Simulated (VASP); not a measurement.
Crystal: Te2Pd (Merenskyite).

```
Te Pd
1.0
     4.12021    0.00000    0.00000
    -2.06011    3.56821    0.00000
     0.00000    0.00000    5.16283
Te Pd
2 1
Direct
  0.33333 0.66667 0.26717
  0.66667 0.33333 0.73283
  0.00000 0.00000 0.00000
```

The cell isn't the ideal one: a relaxed cell with its volume scaled by 1.06.

| Property | Result |
| --- | --- |
| Program | VASP 6.6.1 |
| Task | relaxation of shape and atoms at fixed volume |
| Functional | PBEsol |
| Potentials or basis | VASP PAW PBE potentials, release 64 (Te, Pd) |
| Cutoff | 600 eV |
| k mesh | 12 × 12 × 7 |
| Occupations | methfessel-paxton, width 0.1 eV |
| Spin | no spin polarisation |

At the start: pressure -4.8 GPa; volume 25.30 Å³/atom.

Where does the relaxation end?

Over 6 steps the energy falls by 7.3 meV/atom; space group P-3m1 (No. 164, to 0.05 Å).

Step by step:
```
step  energy change (eV)  largest force (eV/Å)  pressure (GPa)
   1              0.0000                0.3542           -4.80
   2             -0.0120                0.2421           -4.32
   3             -0.0218                0.0107           -3.29
   4             -0.0219                0.0088           -3.20
   5             -0.0219                0.0013           -3.24
   6             -0.0219                0.0032           -3.23
```

Final structure:
```xyz
3
Lattice="4.0902 0.0000 0.0000 -2.0451 3.5422 0.0000 0.0000 0.0000 5.2390" Properties=species:S:1:pos:R:3 pbc="T T T"
Te    0.0000    2.3615    1.3491
Te    2.0451    1.1807    3.8899
Pd   -2.0451    3.5422    5.2390
```

Caveat: the PAW data sets were made with another functional, which shifts forces and pressure a little.

Timing: the PBEsol relaxation behind this (3 atoms in its input) took 6.1 min of wall time on one MPI rank of Intel Xeon Platinum 8488C (Sapphire Rapids). Command: `mpirun -np 1 vasp_std > vasp.out`. The host was shared with other jobs, which can slow a run.
